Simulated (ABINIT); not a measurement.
BaAs2Ru2:

```xyz
5
Lattice="-2.0856 2.0856 6.2125 2.0856 -2.0856 6.2125 2.0856 2.0856 -6.2125" Properties=species:S:1:pos:R:3 pbc="T T T"
Ba    0.0000    0.0000    0.0000
Ru    2.0856    0.0000    3.1062
Ru    0.0000    2.0856    3.1062
As    0.0000    0.0000    4.3317
As    0.0000    0.0000    8.0932
```

The cell is a database's computed one.

Base run:

| Item | Value |
| --- | --- |
| Program | ABINIT 10.8.3 (patched build) |
| Functional | PBE |
| Potentials or basis | JTH PAW PBE v2.0 |
| Cutoff | 408 eV |
| k mesh | 7 × 7 × 7 |
| Occupations | fermi-dirac, width 0.05 eV |
| Spin | no spin polarisation |

Its results: band gap on the k mesh none (metal or under the smearing width); pressure 1.8 GPa; largest force 0.354 eV/Å.

Problem. The run is repeated on the same cell with these changes: functional from PBE to LDA; potentials or basis from JTH PAW PBE v2.0 to JTH PAW LDA v2.0. What comes out?

Solution. Band gap on the k mesh none (metal or under the smearing width); pressure -5.5 GPa; largest force 0.230 eV/Å.

Caveats: this set's barium file shifts pressures by 1.5 GPa and gaps by 0.1 eV against other sets.

Wall times with 5 atoms in the input: LDA single point, 5.2 min; PBE single point, 5.8 min. They ran on one thread of Arm Neoverse V2. Launch command: `abinit run.abi > log 2>&1`. The times give a sense of scale, and aren't a controlled comparison. The hosts were shared with other jobs.
